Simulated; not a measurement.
Runs of the program on WSeS. The cell holds a slab with vacuum, 6 atoms: a = 3.248 Å, b = 3.248 Å, c = 22.773 Å, α = 90.00°, β = 90.00°, γ = 120.00°.

```csv
level,cutoff (eV),gap on the mesh (eV),relaxed volume (Å³/atom)
revPBE,420,1.30,(a)
BLYP,420,1.09,38.56
RPBE,420,1.27,36.86
r2SCAN,500,1.48,(b)
```

Alike in all rows: task relaxation of cell and atoms; potentials or basis built-in PAW; no spin polarisation; cell relaxed; k mesh 7 × 7 × 2; smearing fermi-dirac 0.05 eV.

Problem. Estimate the missing entries.

Solution. (a) 37.21; (b) 34.50.

Caveats: odd divisions of the mesh miss points on the zone boundary, where band edges often lie, so the gap on the mesh can be too wide; the plane-wave basis is chosen anew once the cell has moved, so the energies of steps on either side of that aren't comparable; spin-orbit coupling is left out, which moves the levels of the heavy elements; the PAW data sets come from PBE, with cores solved anew for the run's functional, which leaves a small shift of forces and pressure.

A k mesh can miss the band edges, and the runs leave out spin-orbit coupling on Se, W.

Wall-clock times with 6 atoms in the input: RPBE cell relaxation, 81 s; revPBE cell relaxation, 1.7 min; r2SCAN cell relaxation, 2 min; BLYP cell relaxation, 2.9 min. They ran on 2 threads of Arm Neoverse V1. This isn't a like-for-like benchmark. The hosts were shared, and the program was a development build.
